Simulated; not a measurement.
**EuCuP (P6_3/mmc): the equilibrium volume**

At what volume is EuCuP (P6_3/mmc) free of pressure?

Program: an electronic-structure code. Level of theory: DFT PBE, scalar-relativistic, plane waves, PAW. These are calculated values, not measurements.

## (1) Starting point

It takes space group P6_3/mmc (No. 194, hexagonal). The conventional cell has a = 4.053 Å, b = 4.053 Å, c = 8.317 Å, α = 90.00°, β = 90.00°, γ = 120.00°. Around Cu (site symmetry -6m2) lie 3 P at 2.34 Å. Eu (site symmetry -3m) is surrounded by 6 P at 3.13 Å and 6 Cu at 3.13 Å. P (site symmetry -6m2) has 3 Cu at 2.34 Å and 6 Eu at 3.13 Å in its first shell of neighbours.

Structure file:

```
Cu Eu P
1.0
     4.05280    0.00000    0.00000
    -2.02640    3.50982    0.00000
     0.00000    0.00000    8.31693
Cu Eu P
2 2 2
Cartesian
  2.0264 1.1699 2.0792
  0.0000 2.3399 6.2377
  0.0000 0.0000 0.0000
  0.0000 0.0000 4.1585
  2.0264 1.1699 6.2377
  0.0000 2.3399 2.0792
```

Starting moments: Eu 7.00 μB.

## (2) The first run (PBE, 6×6×2 mesh)

input.yaml reads:

```yaml
crystal:
  lattice:
    - [4.05279571, 0.0, 0.0]
    - [-2.02639785, 3.50982404, 0.0]
    - [0.0, 0.0, 8.31693253]
  atoms:
    - { symbol: Cu, position: [0.6666666667, 0.3333333333, 0.25] }
    - { symbol: Cu, position: [0.3333333333, 0.6666666667, 0.75] }
    - { symbol: Eu, position: [0.0, 0.0, 0.0], spin: 7.0 }
    - { symbol: Eu, position: [0.0, 0.0, 0.5], spin: 7.0 }
    - { symbol: P, position: [0.6666666667, 0.3333333333, 0.75] }
    - { symbol: P, position: [0.3333333333, 0.6666666667, 0.25] }
basis:
  ecutwfc: 420
kpoints:
  mp_grid: { grid: [6, 6, 2] }
hamiltonian:
  xc: pbe
scf:
  occupations: { method: gaussian, width: 0.1 }
  lower_state_search: "off"
output:
  forces: true
  stress: true
  eigenvalues: true
  populations: true
  hubbard: { sites: [{ species: Eu, l: f }] }
magnetization:
  spin_polarized: true
```

Command:

```sh
dft run input.yaml --threads 8 --pin off --max-ram 14336MiB --backend cpu --events-out ev --progress --plain --runs-dir out
```

Output:

```text
Warning: RAYON_NUM_THREADS=8 ignored (pool sized by the plan → 8); use --threads N
Eu: projections on atomic orbitals take those of the free atom [Kr 4d10] 4f7 5s2 5p6 5d0 6s2, of charge +0.00 (hamiltonian.pseudopotentials.projection_atoms); the dataset's partial waves leave at most 1.0e-3 of an orbital's norm unspanned inside its sphere
Engine: dft, x86_64-unknown-linux-gnu
Pseudopotentials: kind: paw
Pseudopotential: Cu, paw, valence charge 19, recommended cutoff 420 eV (normal), Cu.paw
Pseudopotential: Eu, paw, valence charge 17, recommended cutoff 420 eV (normal), Eu.paw
Pseudopotential: P, paw, valence charge 5, recommended cutoff 420 eV (normal), P.paw
Functional definition: PBE
  parameter kappa = 0.804
  parameter beta = 0.06672455060314922
  exchange = pbe_x(kappa = kappa, mu = beta*pi^2/3)
  correlation = pbe_c(beta = beta)
Crystal: 6 atoms, lattice volume = 118.305 Å³
Basis set: ecut = 420 eV, 2307 PW (Γ), exchange–correlation on 60×60×120 points (8 copies of the dense FFT grid, shifted against one another)
Bands: 58, of which v1, the nominal top of the filled ones, is band 41 counted from 1 (40 counted from 0)
Symmetry: 24 space group operations
Space group: P63/mmc (ITA 194), of the structure as read, at distance tolerance 4.9e-5 Å
Magnetic group: BNS 194.263 (UNI 1493), of the structure as read, at distance tolerance 4.9e-5 Å
k-points: 14 of 72
Non-local potential: Cu, projectors of the file, l = 0: 3, l = 1: 2, l = 2: 3, l = 3: 1
Non-local potential: Eu, projectors of the file, l = 0: 3, l = 1: 2, l = 2: 2, l = 3: 3
Non-local potential: P, projectors of the file, l = 0: 2, l = 1: 2, l = 2: 2
PAW form: soft (Blöchl's): semilocal exchange-correlation on the pseudo side does not see the compensation charge
PAW one-centre angular grid: Cu, 590 points (default); XC on 64 Gauss nodes
PAW one-centre angular grid: Eu, 590 points (default); XC on 64 Gauss nodes
PAW one-centre angular grid: P, 110 points (default); XC on 64 Gauss nodes
Initial density: superposition of atomic densities (chi_scale 0.1, normalization cell)
Starting moments: Σ|m| = 14 μB on 2 of 6 sites
Initial wavefunctions: pseudopotential atomic-orbital guess
Functional: x = pbe(κ = 0.804, μ = 0.2195149727645171), c = pbe(β = 0.06672455060314922)
SCF iter   1: F=—  HF=-32301.954285 eV  |F-HF|=—  |Δ(HF+E_count)|=         —  Δρ=3.07e-1 (↑3.07e-1 ↓2.34e-1)  dr2=8.97e1  dr2_m=5.60e1  M=14.727 μB ∫|m|=15.615 μB  β_m=1.00  ethr=3.10e-3  ⟨swp⟩=6.5  Hψ=6115  notcnv=0
preconditioner: auto → Kerker (q_TF=auto, 2.567 Å⁻¹)  [metal: Δε(μ)=0.047 eV  Ē_g=8.411 eV  σ=0.100 eV  W_gap=0.26  n_scr=36 (ndim 8)  ℏωp=26.9 eV  f_vac=0.000  D(μ)=5.14/eV (n_scr^D=36)]
spin=Collinear: Kerker preconditioning applied to the charge; magnetization (m = ρ↑ − ρ↓) channel mixes plain (no charge-response kernel on spin).
SCF iter   2: F=—  HF=-32287.094280 eV  |F-HF|=—  |Δ(HF+E_count)|=    1.49e1  Δρ=8.90e-2 (↑8.90e-2 ↓6.41e-2)  dr2=1.67e1  dr2_m=2.61e-1  M=13.786 μB ∫|m|=14.008 μB  β_m=0.30  ethr=3.10e-3  ⟨swp⟩=4.0  Hψ=4798  notcnv=0  defer=136
SCF iter   3: F=—  HF=-32292.514820 eV  |F-HF|=—  |Δ(HF+E_count)|=    5.42e0  Δρ=6.42e-2 (↑6.42e-2 ↓1.81e-2)  dr2=2.73e0  dr2_m=1.62e0  M=14.065 μB ∫|m|=14.598 μB  β_m=1.00  ethr=3.10e-3  ⟨swp⟩=3.2  Hψ=3746  notcnv=0  defer=143
SCF iter   4: F=—  HF=-32295.710596 eV  |F-HF|=—  |Δ(HF+E_count)|=    3.20e0  Δρ=3.31e-2 (↑3.31e-2 ↓1.03e-2)  dr2=1.70e0  dr2_m=2.30e-1  M=14.040 μB ∫|m|=14.413 μB  β_m=1.00  ethr=3.10e-3  ⟨swp⟩=2.7  Hψ=2514  notcnv=0  defer=141
SCF iter   5: F=—  HF=-32299.853120 eV  |F-HF|=—  |Δ(HF+E_count)|=    4.14e0  Δρ=1.92e-1 (↑1.92e-1 ↓1.20e-2)  dr2=3.97e1  dr2_m=1.01e1  M=11.260 μB ∫|m|=11.426 μB  β_m=0.30  ethr=2.08e-3  ⟨swp⟩=4.7  Hψ=4611  notcnv=0  defer=140
SCF iter   6: F=—  HF=-32298.719755 eV  |F-HF|=—  |Δ(HF+E_count)|=    1.13e0  Δρ=2.86e-2 (↑2.86e-2 ↓2.08e-2)  dr2=4.89e-1  dr2_m=5.29e-1  M=13.976 μB ∫|m|=14.251 μB  β_m=1.00  ethr=2.08e-3  ⟨swp⟩=3.9  Hψ=3944  notcnv=0  defer=135
SCF iter   7: F=—  HF=-32299.250525 eV  |F-HF|=—  |Δ(HF+E_count)|=   5.31e-1  Δρ=3.41e-2 (↑3.41e-2 ↓7.20e-3)  dr2=1.39e0  dr2_m=2.75e-1  M=14.062 μB ∫|m|=14.430 μB  β_m=1.00  ethr=5.96e-4  ⟨swp⟩=3.7  Hψ=3156  notcnv=0  defer=142
SCF iter   8: F=—  HF=-32299.938335 eV  |F-HF|=—  |Δ(HF+E_count)|=   6.88e-1  Δρ=2.82e-2 (↑2.82e-2 ↓6.24e-3)  dr2=1.04e0  dr2_m=1.72e-1  M=14.044 μB ∫|m|=14.377 μB  β_m=0.30  ethr=5.96e-4  ⟨swp⟩=2.6  Hψ=2423  notcnv=0  defer=142
Mixer restart at iter 8: flushing history
spin-set hold released at iteration 8 (site moments contracting): the magnetisation degrees of freedom join the quasi-Newton model from the next iteration; the mixer history was flushed
SCF iter   9: F=—  HF=-32300.073202 eV  |F-HF|=—  |Δ(HF+E_count)|=   1.35e-1  Δρ=2.67e-2 (↑2.67e-2 ↓3.72e-3)  dr2=6.08e-1  dr2_m=2.39e-1  M=13.914 μB ∫|m|=14.113 μB  β_m=0.27  ethr=5.96e-4  ⟨swp⟩=4.1  Hψ=3429  notcnv=0  defer=141
SCF iter  10: F=—  HF=-32300.104439 eV  |F-HF|=—  |Δ(HF+E_count)|=   3.12e-2  Δρ=1.14e-2 (↑1.14e-2 ↓3.42e-3)  dr2=2.12e-1  dr2_m=2.41e-2  M=14.008 μB ∫|m|=14.322 μB  β_m=0.35  ethr=5.96e-4  ⟨swp⟩=3.1  Hψ=2608  notcnv=0  defer=141
SCF iter  11: F=—  HF=-32300.207607 eV  |F-HF|=—  |Δ(HF+E_count)|=   1.03e-1  Δρ=5.35e-3 (↑5.35e-3 ↓4.53e-3)  dr2=7.84e-2  dr2_m=1.74e-3  M=13.994 μB ∫|m|=14.287 μB  β_m=0.29  ethr=2.58e-4  ⟨swp⟩=2.3  Hψ=2496  notcnv=0  defer=141
SCF iter  12: F=—  HF=-32300.232524 eV  |F-HF|=—  |Δ(HF+E_count)|=   2.49e-2  Δρ=4.56e-3 (↑4.56e-3 ↓1.40e-3)  dr2=1.41e-2  dr2_m=8.57e-3  M=13.978 μB ∫|m|=14.267 μB  β_m=0.64  ethr=9.57e-5  ⟨swp⟩=2.5  Hψ=2726  notcnv=0  defer=145
SCF iter  13: F=—  HF=-32300.236742 eV  |F-HF|=—  |Δ(HF+E_count)|=   4.22e-3  Δρ=3.36e-3 (↑3.36e-3 ↓4.43e-4)  dr2=9.26e-3  dr2_m=3.73e-3  M=13.983 μB ∫|m|=14.287 μB  β_m=0.82  ethr=1.73e-5  ⟨swp⟩=2.0  Hψ=2022  notcnv=0  defer=145
SCF iter  14: F=—  HF=-32300.236674 eV  |F-HF|=—  |Δ(HF+E_count)|=   6.85e-5  Δρ=3.54e-4 (↑3.54e-4 ↓1.09e-4)  dr2=1.77e-4  dr2_m=3.45e-5  M=13.998 μB ∫|m|=14.325 μB  β_m=0.91  ethr=1.13e-5  ⟨swp⟩=2.1  Hψ=1979  notcnv=0  defer=145
SCF iter  15: F=—  HF=-32300.236701 eV  |F-HF|=—  |Δ(HF+E_count)|=   2.75e-5  Δρ=2.75e-4 (↑2.75e-4 ↓1.08e-4)  dr2=1.01e-4  dr2_m=2.25e-5  M=13.999 μB ∫|m|=14.331 μB  β_m=0.96  ethr=2.16e-7  ⟨swp⟩=2.2  Hψ=2051  notcnv=0  defer=145
SCF iter  16: F=—  HF=-32300.236702 eV  |F-HF|=—  |Δ(HF+E_count)|=   5.87e-7  Δρ=2.31e-5 (↑2.31e-5 ↓1.51e-5)  dr2=1.24e-6  dr2_m=1.52e-7  M=13.999 μB ∫|m|=14.333 μB  β_m=0.83  ethr=1.24e-7  ⟨swp⟩=2.0  Hψ=1882  notcnv=0  defer=145
SCF iter  17: F=—  HF=-32300.236713 eV  |F-HF|=—  |Δ(HF+E_count)|=   1.14e-5  Δρ=3.03e-5 (↑3.03e-5 ↓1.91e-5)  dr2=1.97e-6  dr2_m=1.70e-7  M=13.999 μB ∫|m|=14.334 μB  β_m=0.92  ethr=1.51e-9  ⟨swp⟩=2.2  Hψ=2656  notcnv=0  defer=146
SCF iter  18: F=—  HF=-32300.236713 eV  |F-HF|=—  |Δ(HF+E_count)|=   4.50e-8  Δρ=3.93e-5 (↑3.93e-5 ↓4.31e-6)  dr2=1.79e-6  dr2_m=4.04e-7  M=13.999 μB ∫|m|=14.333 μB  β_m=0.73  ethr=1.51e-9  ⟨swp⟩=2.2  Hψ=2170  notcnv=0  defer=146
SCF iter  19: F=—  HF=-32300.236713 eV  |F-HF|=—  |Δ(HF+E_count)|=   1.00e-7  Δρ=1.59e-5 (↑1.59e-5 ↓2.92e-6)  dr2=3.19e-7  dr2_m=6.17e-8  M=13.999 μB ∫|m|=14.333 μB  β_m=0.86  ethr=1.51e-9  ⟨swp⟩=1.0  Hψ=1478  notcnv=0  defer=146
SCF iter  20: F=-32300.236713 eV  HF=-32300.236713 eV  |F-HF|=4.78e-8  |Δ(HF+E_count)|=   1.36e-8  Δρ=5.33e-6 (↑5.33e-6 ↓1.41e-6)  dr2=4.05e-8  dr2_m=7.03e-9  M=13.999 μB ∫|m|=14.334 μB  ethr=1.22e-10  ⟨swp⟩=11.6  Hψ=7952  notcnv=0
SCF 1 converged in 20 iterations: F = -32300.236713 eV  dr2 = 4.05e-8
SCF converged after 20 iterations
Magnetization: 13.9993 μB (47.9996 up, 34.0004 down)
Absolute magnetization: 14.3362 μB (∫|ρ↑−ρ↓|, with the PAW one-centre terms)
Spin contamination: 0.0641 ħ² per cell (⟨S²⟩ above its minimum at these occupations)
Per-site moments (μB) at R_I (Å): [(-0.008267840727964677, 0.965201611166181), (-0.008267840727964748, 0.965201611166181), (6.732421508961509, 1.291214708367429), (6.732421508961507, 1.291214708367429), (-0.05110124417250998, 0.965201611166181), (-0.05110124417251019, 0.965201611166181)]
Free energy (F): -32300.236713 eV
Harris-Foulkes:  -32300.236713 eV  (|F-HF|=4.78e-8)
Internal energy: -32300.216456 eV  (E = F + TS)
E sigma→0 (E₀):  -32300.226584 eV
Entropy (-TS):   -0.020257 eV (-3.376 meV/atom)
Fermi energy:    12.596748 eV
--- Per-component energies (eV) ---
  E_band       = -802.363439
  E_kinetic    = 1454.775807
  E_local      = -14316.518242  (includes V_loc(G=0)·N_el)
  E_nonlocal   = 1773.224486
  E_hartree    = 6200.615625
  E_xc         = -664.154044
  E_vxc        = -768.313338  (∫ρ·V_xc dr)
  E_paw        = -17229.202993  (= ΣΔE_a)
  E_vpaw       = -1346.764408  (= ΣTr[D̂ρ^β])
  E_aug_tail   = 0.000561  (compensation charges beyond the density's cutoff)
  E_ewald      = -9518.957656
  E_smearing   = -0.020257  (= −TS)
  E_closure    = -0.000000  (closes the sum)
  Σ components = -32300.236713   (vs F -32300.236713, Δ=0.00e0)
--- Forces (eV/Å), atoms counted from 1 ---
  atom   1  Cu    -0.00000000     0.00000000     0.00000000
  atom   2  Cu    -0.00000000    -0.00000000     0.00000000
  atom   3  Eu    -0.00000000    -0.00000000     0.00000000
  atom   4  Eu    -0.00000000     0.00000000    -0.00000000
  atom   5  P     -0.00000000     0.00000000     0.00000000
  atom   6  P      0.00000000    -0.00000000     0.00000000
  max |Σ_I F_I| component: 7.40e-17 eV/Å
--- Stress (GPa, compression-positive) ---
       -0.636771      -0.000000       0.000000
       -0.000000      -0.636771       0.000000
        0.000000       0.000000      -1.009549
  P = ⅓ Tr σ = -0.7610 GPa (-7.610 kbar)
--- Band table (eV; the first three rows and the last of 28) ---
  k-point 0 ↑: bands = ["-100.5096", "-100.5096", "-57.8896", "-57.8895", "-57.8756", "-57.8756", "-57.8756", "-57.8756", "-28.6029", "-28.5973", "-7.5516", "-7.3308", "-7.2624", "-7.2624", "-7.2463", "-7.2463", "1.0994", "1.9235", "7.6466", "7.9790", "7.9790", "8.1975", "8.1975", "8.8347", "9.1608", "9.1608", "9.3251", "9.3251", "9.4136", "10.6315", "11.9160", "11.9160", "11.9234", "11.9234", "12.0650", "12.1803", "12.2726", "12.2802", "12.2802", "12.3106", "12.3106", "12.3483", "12.3483", "12.3486", "12.3492", "12.6126", "12.7395", "13.3500", "13.3500", "13.8166", "14.1636", "14.1636", "14.5955", "14.6247", "14.6247", "15.8645", "16.5929", "16.5929"]
  k-point 1 ↑: bands = ["-100.5096", "-100.5096", "-57.8895", "-57.8895", "-57.8756", "-57.8756", "-57.8756", "-57.8756", "-28.6001", "-28.6001", "-7.4436", "-7.4436", "-7.2543", "-7.2543", "-7.2543", "-7.2543", "1.4857", "1.4857", "8.0869", "8.0869", "8.0869", "8.0869", "8.3689", "8.3689", "9.2381", "9.2381", "9.2381", "9.2381", "9.7378", "9.7378", "11.9215", "11.9215", "11.9215", "11.9215", "12.0916", "12.0916", "12.2981", "12.2981", "12.3093", "12.3093", "12.3093", "12.3093", "12.3489", "12.3489", "12.6757", "12.6757", "12.6757", "12.6757", "13.9667", "13.9667", "14.8611", "14.8611", "14.8949", "14.8949", "14.8949", "14.8949", "16.0028", "16.0028"]
  k-point 2 ↑: bands = ["-100.5096", "-100.5096", "-57.8896", "-57.8895", "-57.8756", "-57.8756", "-57.8756", "-57.8756", "-28.5993", "-28.5939", "-7.5267", "-7.3405", "-7.3202", "-7.3146", "-7.2787", "-7.2621", "1.3753", "1.9848", "7.8873", "7.9203", "7.9331", "8.1060", "8.3119", "8.9535", "9.0497", "9.1766", "9.3069", "9.3861", "9.4578", "10.6292", "10.6859", "11.0382", "11.5547", "11.6126", "12.1766", "12.1810", "12.2703", "12.2822", "12.2952", "12.3104", "12.3162", "12.3188", "12.3308", "12.3493", "12.4335", "12.4759", "12.5168", "12.5697", "12.9019", "14.0095", "14.0754", "15.0487", "15.4299", "15.6752", "16.0086", "16.1706", "16.3506", "16.4815"]
  k-point 13 ↓: bands = ["-100.5375", "-100.5375", "-57.9109", "-57.9109", "-57.9050", "-57.9050", "-57.9049", "-57.9049", "-25.5423", "-25.5423", "-5.2202", "-5.2202", "-5.2088", "-5.2088", "-5.1048", "-5.1048", "2.4414", "2.4414", "7.3595", "7.3595", "8.6937", "8.6937", "8.7351", "8.7351", "9.0304", "9.0304", "9.3515", "9.3515", "9.3774", "9.3774", "9.6146", "9.6146", "11.1958", "11.1958", "13.3647", "13.3647", "15.9873", "15.9873", "16.4749", "16.4749", "16.5433", "16.5433", "16.8665", "16.8665", "16.9102", "16.9102", "16.9652", "16.9652", "16.9951", "16.9951", "17.4846", "17.4846", "17.5651", "17.5651", "17.8236", "17.8236", "18.7276", "18.7276"]
--- Löwdin populations: 6 sites ---
  site symbol       q [e]    m [muB]
     0     Cu     18.3245    -0.0092
     1     Cu     18.3245    -0.0092
     2     Eu     17.0729     7.0752
     3     Eu     17.0729     7.0752
     4      P      5.4269    -0.1018
     5      P      5.4269    -0.1018
  spilling = 0.004286 (of n_electrons = 82.000000)
--- Occupation matrices: 2 shells (Löwdin-built; ε = 2.00e-2, provisional) ---
  Eu2 f_4F: site group D3d (-3m)
  Eu2 f_4F up     Tr n = 6.7548  λ = 0.943 0.943 0.948 0.975 0.980 0.980 0.987  [3× y(3x2-y2) 0.29 Eu(0.67) | 4× x(x2-3y2) 0.25 Eu(0.50)]
  Eu2 f_4F dn     Tr n = 0.0373  λ = 0.002 0.003 0.005 0.005 0.005 0.008 0.008  [7× z3 0.14 Eu(0.57)]
  Eu3 f_4F: site group D3d (-3m)
  Eu3 f_4F up     Tr n = 6.7548  λ = 0.943 0.943 0.948 0.975 0.980 0.980 0.987  [3× y(3x2-y2) 0.29 Eu(0.67) | 4× x(x2-3y2) 0.25 Eu(0.50)]
  Eu3 f_4F dn     Tr n = 0.0373  λ = 0.002 0.003 0.005 0.005 0.005 0.008 0.008  [7× z3 0.14 Eu(0.57)]
  Tr n, λ and their labels are of the run-group-symmetrised matrices; stabiliser: 24 of 48 elements of G0×{1,Θ} (closed), max defect 5.5e-15 at τ = 4.2e-3
```

Wall time 2.6 s (8 threads of AMD EPYC 9B14 (Zen 4), shared host); peak memory 0.78 GiB.

Read off: volume 19.718 Å³/atom, pressure -0.76 GPa, no gap, spin moments in the atoms' spheres Eu 6.73; P -0.05 μB.

[end of part 1 of 2]
